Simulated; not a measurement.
# BP: the effect of functional

The system is BP.

```
P B
1.0
     3.14523    0.00000    0.00000
    -1.57261    2.72384    0.00000
     0.00000    0.00000    5.21858
P B
2 2
Cartesian
  0.0000 1.8159 1.9548
  1.5726 0.9079 4.5641
  0.0000 1.8159 0.0021
  1.5726 0.9079 2.6114
```

Measurements of this composition are mostly on another form, of space group No. 216.

The cell isn't the ideal one: volume scaled by 0.96.

Alike in all runs:

| Property | Result |
| --- | --- |
| Program | unnamed code |
| Task | single point |
| Potentials or basis | all-electron LAPW, scalar-relativistic |
| Basis error allowed | 0.002 eV/atom |
| k mesh | 10 × 10 × 5 |
| Occupations | fermi-dirac, width 0.05 eV |
| Spin | no spin polarisation |

One run gave: gap on the mesh 0.89 eV; pressure 2.3 GPa; largest force 0.02 eV/Å. Which functional did it use?
A. PBEsol
B. LDA
C. r2SCAN

B.

| functional | cutoff | gap on the mesh (eV) | pressure (GPa) | largest force (eV/Å) |
| --- | --- | --- | --- | --- |
| LDA | 267 eV (chosen from the basis error) | 0.89 | 2.3 | 0.02 |
| PBEsol | 265 eV (chosen from the basis error) | 0.84 | 5.8 | 0.03 |
| r2SCAN | 265 eV (chosen from the basis error) | 1.16 | 8.0 | 0.03 |

Caveats: an odd mesh through Γ misses points on the zone boundary, where band edges often lie.

Wall time of the runs with 4 atoms in the input: LDA single point, 8.4 s; PBEsol single point, 8.5 s; r2SCAN single point, 9.6 s. They ran on 2 threads of Arm Neoverse V1. The times give a sense of scale, and aren't a controlled comparison. The hosts were shared, so the times are rough. The program was a development build.
